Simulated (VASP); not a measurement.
HfTe2:

```
CELL_PARAMETERS angstrom
3.99240 0.00000 0.00000
-1.99620 3.45752 0.00000
0.00000 0.00000 7.03236
ATOMIC_POSITIONS crystal
Hf 0.00000 0.00000 0.00000
Te 0.33333 0.66667 0.24730
Te 0.66667 0.33333 0.75270
```

The cell is a database's computed one.

| Item | Value |
| --- | --- |
| Program | VASP 6.6.1 |
| Task | relaxation of cell and atoms |
| Functional | PBE |
| Potentials or basis | VASP PAW PBE potentials, release 64 (Hf, Te) |
| Cutoff | 300 eV |
| k mesh | 6 × 6 × 3 |
| Occupations | methfessel-paxton, width 0.1 eV |
| Spin | no spin polarisation |

At the start: pressure 0.0 GPa; volume 32.36 Å³/atom.

Question: Where does the relaxation end?

Answer: Over 28 steps the energy falls by 3.7 meV/atom and the volume is 32.66 Å³/atom (+0.9 %); space group P-3m1 (No. 164, to 0.05 Å).

Step by step:
| step | energy change (eV) | largest force (eV/Å) | pressure (GPa) | volume (Å³) |
| --- | --- | --- | --- | --- |
| 1 | 0.0000 | 0.1596 | 0.04 | 97.07 |
| 2 | -0.0085 | 0.0065 | -0.31 | 97.18 |
| 3 | -0.0092 | 0.0755 | -0.45 | 97.23 |
| 4 | -0.0096 | 0.0341 | 0.43 | 95.88 |
| 5 | -0.0106 | 0.0164 | 0.02 | 96.49 |
| 6 | -0.0106 | 0.0177 | 0.02 | 96.50 |
| 7 | -0.0102 | 0.0473 | -0.22 | 96.86 |
| 8 | -0.0106 | 0.0187 | 0.00 | 96.52 |
| 9 | -0.0106 | 0.0145 | 0.01 | 96.55 |
| 10 | -0.0106 | 0.0019 | 0.04 | 96.65 |
| 11 | -0.0106 | 0.0235 | 0.09 | 96.84 |
| 12 | -0.0107 | 0.0088 | 0.05 | 96.73 |
| 13 | -0.0107 | 0.0078 | 0.05 | 96.76 |
| 14 | -0.0107 | 0.0046 | 0.03 | 96.84 |
| 15 | -0.0108 | 0.0015 | -0.01 | 97.01 |
| 16 | -0.0108 | 0.0141 | -0.09 | 97.35 |
| 17 | -0.0106 | 0.0374 | -0.27 | 98.02 |
| 18 | -0.0108 | 0.0180 | -0.13 | 97.47 |
| 19 | -0.0108 | 0.0166 | -0.13 | 97.50 |
| 20 | -0.0109 | 0.0145 | -0.11 | 97.59 |
| 21 | -0.0110 | 0.0101 | -0.09 | 97.76 |
| 22 | -0.0110 | 0.0012 | -0.05 | 98.12 |
| 23 | -0.0110 | 0.0015 | -0.06 | 98.10 |
| 24 | -0.0110 | 0.0057 | -0.08 | 97.93 |
| 25 | -0.0110 | 0.0045 | -0.06 | 97.98 |
| 26 | -0.0110 | 0.0030 | -0.06 | 98.04 |
| 27 | -0.0110 | 0.0022 | -0.05 | 98.07 |
| 28 | -0.0111 | 0.0019 | -0.03 | 97.99 |

Final structure:
```cif
data_structure
_symmetry_space_group_name_H-M 'P 1'
_symmetry_Int_Tables_number 1
_cell_length_a 3.9520
_cell_length_b 3.9520
_cell_length_c 7.2444
_cell_angle_alpha 90.000
_cell_angle_beta 90.000
_cell_angle_gamma 120.000
_cell_volume 97.99
loop_
_atom_site_label
_atom_site_type_symbol
_atom_site_fract_x
_atom_site_fract_y
_atom_site_fract_z
_atom_site_occupancy
Hf1 Hf 0.00000 0.00000 0.00000 1
Te1 Te 0.33333 0.66667 0.24505 1
Te2 Te 0.66667 0.33333 0.75495 1
```

Caveat: this functional lacks dispersion, which binds the layers, so the pressure and a relaxed spacing across them are unreliable.

Cost: the PBE cell relaxation behind this (3 atoms in its input) took 90 s (wall time) on one MPI rank of Intel Xeon Platinum 8488C (Sapphire Rapids). The command was `mpirun -np 1 vasp_std > vasp.out`. The host was shared, so the time is rough.
